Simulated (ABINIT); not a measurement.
The system is LaP.

```
La P
1.0
     0.00000    3.01250    3.01250
     3.01250    0.00000    3.01250
     3.01250    3.01250    0.00000
La P
1 1
Direct
  0.00000 0.00000 0.00000
  0.50000 0.50000 0.50000
```

Base run:

| Quantity | Value |
| --- | --- |
| Program | ABINIT 10.8.3 (patched build) |
| Functional | PW91 |
| Potentials or basis | JTH PAW PBE v2.0 |
| Cutoff | 680 eV |
| k mesh | 8 × 8 × 8 |
| Occupations | fermi-dirac, width 0.05 eV |
| Spin | no spin polarisation |

Its results: band gap on the k mesh none (metal or under the smearing width); pressure 1.1 GPa.

Problem. After a change of settings the same cell gave: band gap on the k mesh none (metal or under the smearing width); pressure 4.4 GPa. Which change was it?
A. functional from PW91 to PBEsol; k mesh from 8 × 8 × 8 to 5 × 5 × 5
B. functional from PW91 to AM05
C. functional from PW91 to rPW86PBE
D. functional from PW91 to HCTH407

Solution. C.

Caveats: the PAW data sets were made with another functional, which shifts forces and pressure a little; spin-orbit coupling is left out, which moves the levels of the heavy elements.

Runs at the PBE level aren't shown here.

Run times: 12 timed runs behind this (inputs of 2 atoms) took 12 s to 3.5 min of wall time each (median 2.3 min), on one thread of Arm Neoverse V1. Of these: PBEsol single point (3 runs), 12 to 27 s each; AM05 band structure, 3.5 min. Launch command: `abinit run.abi > log 2>&1`. Each time covers all that its run computed. The hosts were shared, so the times are rough.
